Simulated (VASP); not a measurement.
**SiRu: relaxation of cell and atoms with r2SCAN+rVV10**

The system is SiRu.

```xyz
2
Lattice="2.9161 0.0000 0.0000 0.0000 2.9161 0.0000 0.0000 0.0000 2.9161" Properties=species:S:1:pos:R:3 pbc="T T T"
Si    1.4581    1.4581    1.4581
Ru    0.0000    0.0000    0.0000
```

The cell comes from a database or a generator and needn't be the stable form of this composition.

```json
{
  "Program": "VASP 6.6.1",
  "Task": "relaxation of cell and atoms",
  "Functional": "r2SCAN",
  "Dispersion": "rVV10",
  "Potentials or basis": "VASP PAW PBE potentials, release 64 (Si, Ru_pv)",
  "Cutoff": "600 eV",
  "k mesh": "14 × 14 × 14",
  "Occupations": "gaussian, width 0.1 eV",
  "Spin": "no spin polarisation",
  "Further INCAR settings": "ALGO = Normal; EDIFF = 1e-07; IBRION = 2; EDIFFG = -0.005; NSW = 90; ISIF = 3"
}
```

The relaxed volume is 12.34 Å³/atom and the relaxed cell is a = 2.912 Å, b = 2.912 Å, c = 2.912 Å, α = 90.00°, β = 90.00°, γ = 90.00°. The space group after relaxing (to 0.05 Å) is Pm-3m (No. 221), the energy gained by relaxing is 0.2 meV/atom and the ionic steps are 3. The pressure after relaxing is 0.0 GPa. The band gap on the k mesh is none (metal or under the smearing width).

The path:
| step | energy change (eV) | largest force (eV/Å) | pressure (GPa) | volume (Å³) |
| --- | --- | --- | --- | --- |
| 1 | 0.0000 | 0.0000 | -1.32 | 24.80 |
| 2 | 0.0018 | 0.0000 | 2.96 | 24.43 |
| 3 | -0.0005 | 0.0000 | 0.00 | 24.68 |

Final structure:
```
Si Ru
1.0
     2.91158    0.00000    0.00000
     0.00000    2.91158    0.00000
     0.00000    0.00000    2.91158
Si Ru
1 1
Cartesian
  1.4558 1.4558 1.4558
  0.0000 0.0000 0.0000
```

Levels at points of the mesh, in eV from the Fermi level:
```
           k point  band 5  band 6  band 7  band 8  band 9  band 10  band 11  band 12  band 13
(0.00, 0.00, 0.00)   -5.53   -5.53   -1.14   -1.14   -1.14     2.69     2.69     2.69     9.06
(0.50, 0.00, 0.00)   -9.02   -4.45   -3.72   -3.72   -0.79     1.19     5.43     9.06     9.39
(0.50, 0.50, 0.00)   -4.90   -4.75   -4.75   -2.83   -2.83     0.67     3.52     4.62     6.30
(0.50, 0.50, 0.50)   -7.77   -7.77   -3.21    0.79    0.79     2.75     2.75     2.75     6.63
```

Wall time 2.1 min on 1 thread of Intel(R) Xeon(R) 6975P-C (Granite Rapids), with other jobs on the host, peak memory 0.25 GiB.

Caveat: the PAW data sets were made with another functional, which shifts forces and pressure a little; pairwise dispersion overbinds metals, which lowers pressure and volume.
